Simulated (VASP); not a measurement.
HgSe: equation of state with PBE

The system is HgSe.

```xyz
2
Lattice="0.0000 2.9046 2.9046 2.9046 0.0000 2.9046 2.9046 2.9046 0.0000" Properties=species:S:1:pos:R:3 pbc="T T T"
Hg    0.0000    0.0000    0.0000
Se    2.9046    2.9046    2.9046
```

Measurements of this composition are mostly on another form, of space group No. 216.

| Item | Value |
| --- | --- |
| Program | VASP 6.6.1 |
| Task | equation of state |
| Functional | PBE |
| Potentials or basis | VASP PAW PBE potentials, release 64 (Hg, Se) |
| Cutoff | 520 eV |
| k mesh | 8 × 8 × 8 |
| Occupations | fermi-dirac, width 0.05 eV |
| Spin | no spin polarisation |

```
Equilibrium volume                      : 24.47 Å³/atom
Bulk modulus                            : 57 GPa
Pressure derivative of the bulk modulus : 5.3
```

Energy against volume, from the lowest point:
```tsv
volume (Å³/atom)	energy (meV/atom)
23.035	16.97
23.525	7.02
24.015	1.54
24.506	0.00
24.996	1.92
25.486	6.92
25.976	14.61
```

All runs of the series together: 98 s on 1 thread of Intel(R) Xeon(R) Platinum 8488C (Sapphire Rapids), with other jobs on the host.

The run has no spin-orbit coupling, so splittings on Hg are missing.
